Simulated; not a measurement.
# Ga$_{2}$S$_{3}$: the gap against volume

Ga$_{2}$S$_{3}$, Imm2, a = 3.676 Å, b = 11.134 Å, c = 5.358 Å. The structure is a Materials Project entry; whether it is the stable form wasn't checked. The program: r2SCAN, PAW, 500 eV, Γ-centred 10×10×10 mesh on 5 atoms, Gaussian smearing 0.02 eV; no spin polarisation. Shape and atoms are relaxed at each volume; x = ln(V/V0) with V0 = 21.932 Å³/atom. The gap is read at the mesh points alone.

| x | gap y (eV) |
| --- | --- |
| -0.0619 | 2.087 |
| -0.0305 | ? |
| 0.0000 | 1.951 |
| 0.0296 | 1.891 |
| 0.0583 | 1.831 |

Q: Fit a straight line to the other rows, give the volume deformation potential of the gap and its pressure coefficient, and predict the missing gap. B0 = 35.9 GPa.

A: Means x = 0.006500, y = 1.9400; Σ(Δx)² = 0.007938, ΣΔxΔy = -0.01690; the slope is their ratio. y = 1.9538 − 2.1296 x. The slope is the deformation potential a = dE_g/d ln V = -2.13 eV, and dE_g/dP = −a/B0 = 59.3 meV/GPa. At x = -0.0305 the fit asked for gives 2.019 eV. The run gave 2.015 eV, so the fit is 0.004 eV too high, a small miss on the scale of the series.

Semilocal functionals give gaps under the measured ones; changes of the gap mostly carry over better.

Wall time of the runs with 5 atoms in the input, where recorded: r2SCAN cell relaxation, 2.6 min; r2SCAN fixed-volume relaxation (4 runs), 2.9 to 4.2 min each. They ran on one thread (processor not recorded). Each time covers all that its run computed. The program was a development build.
